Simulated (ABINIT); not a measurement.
AlAs:

```
As Al
1.0
     0.00000    2.83040    2.83040
     2.83040    0.00000    2.83040
     2.83040    2.83040    0.00000
As Al
1 1
Direct
  0.75000 0.75000 0.75000
  0.00000 0.00000 0.00000
```

Base run:

* Program: ABINIT 10.8.3 (patched build)
* Functional: PBEsol
* Potentials or basis: JTH PAW PBE v2.0
* Cutoff: 544 eV
* k mesh: 5 × 5 × 5
* Occupations: fermi-dirac, width 0.05 eV
* Spin: no spin polarisation

Its results: band gap on the k mesh 1.53 eV, indirect (least direct gap 1.95 eV); pressure 0.7 GPa.

After a change of settings the same cell gave: band gap on the k mesh 1.64 eV, indirect (least direct gap 2.04 eV); pressure 2.7 GPa. Which change was it?
A. functional from PBEsol to PBE
B. functional from PBEsol to PBE; k mesh from 5 × 5 × 5 to 6 × 6 × 6
C. functional from PBEsol to PBE; k mesh from 5 × 5 × 5 to 3 × 3 × 3
D. functional from PBEsol to RPBE; k mesh from 5 × 5 × 5 to 8 × 8 × 8

A.

PBE binds less tightly than PBEsol, so the same cell stands under more pressure.

Caveats: an odd mesh through Γ misses points on the zone boundary, where band edges often lie; the PAW data sets were made with another functional, which shifts forces and pressure a little (some runs).

Run times: 7 timed runs behind this (inputs of 2 atoms) took 6.8 to 68 s of wall time each (median 15 s), on one thread of Intel Xeon Platinum 8259CL (Skylake/Cascade Lake). Among them: PBE single point (3 runs), 6.8 to 13 s each; PBE band structure, 68 s. Each time covers all that its run computed. The hosts were shared with other jobs, which can slow a run.
